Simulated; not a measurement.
NbRu:

```xyz
2
Lattice="2.3289 -1.6371 0.0000 2.3289 1.6371 0.0000 -0.0145 0.0000 4.2371" Properties=species:S:1:pos:R:3 pbc="T T T"
Ru    2.3217    0.0000    2.1185
Nb    0.0000    0.0000    0.0000
```

The cell comes from a database or a generator and needn't be the stable form of this composition.

| Item | Value |
| --- | --- |
| Program | unnamed code |
| Task | single point |
| Functional | PBEsol |
| Potentials or basis | built-in PAW |
| Cutoff | 420 eV (not typed: the program's choice for these potentials) |
| k mesh | 10 × 10 × 6 |
| Occupations | fermi-dirac, width 0.05 eV |
| Spin | no spin polarisation |

On this cell: pressure -10.2 GPa; largest force under 0.003 eV/Å; band gap on the k mesh none (metal or under the smearing width).

The same run follows on a disturbed copy (atoms moved at random, drawn with an rms of 0.05 Å):

```xyz
2
Lattice="2.3289 -1.6371 0.0000 2.3289 1.6371 0.0000 -0.0145 0.0000 4.2371" Properties=species:S:1:pos:R:3 pbc="T T T"
Ru    2.3649    0.0060    2.1516
Nb   -0.0015   -0.0192    0.0467
```

Task: What does the disturbed cell give?

Result: The energy (extrapolated to zero smearing) moves by +2.4 meV/atom; pressure -10.1 GPa; largest force 0.189 eV/Å; band gap on the k mesh none (metal or under the smearing width).

Forces in eV/Å, atoms in the order of the input:
```
Ru  -0.128 -0.084  0.110
Nb   0.128  0.084 -0.110
```

Stress tensor (GPa, compression positive):
```
-10.38  -0.02   0.18
 -0.02  -9.80  -0.03
  0.18  -0.03 -10.22
```

Caveats: the PAW data sets come from PBE, with cores solved anew for the run's functional, which leaves a small shift of forces and pressure.

Cost: of two timed runs behind this (PBEsol single point; inputs of 2 atoms), the shorter took 3.8 s of wall time and the longer 9.8 s, on one thread of Intel Xeon at 2.3 GHz. Launch command: `dft run input.yaml --threads 1 --pin off --max-ram 3584MiB --backend cpu --events-out ev --progress --plain --runs-dir out`. The hosts were shared with other jobs. The program was a development build.
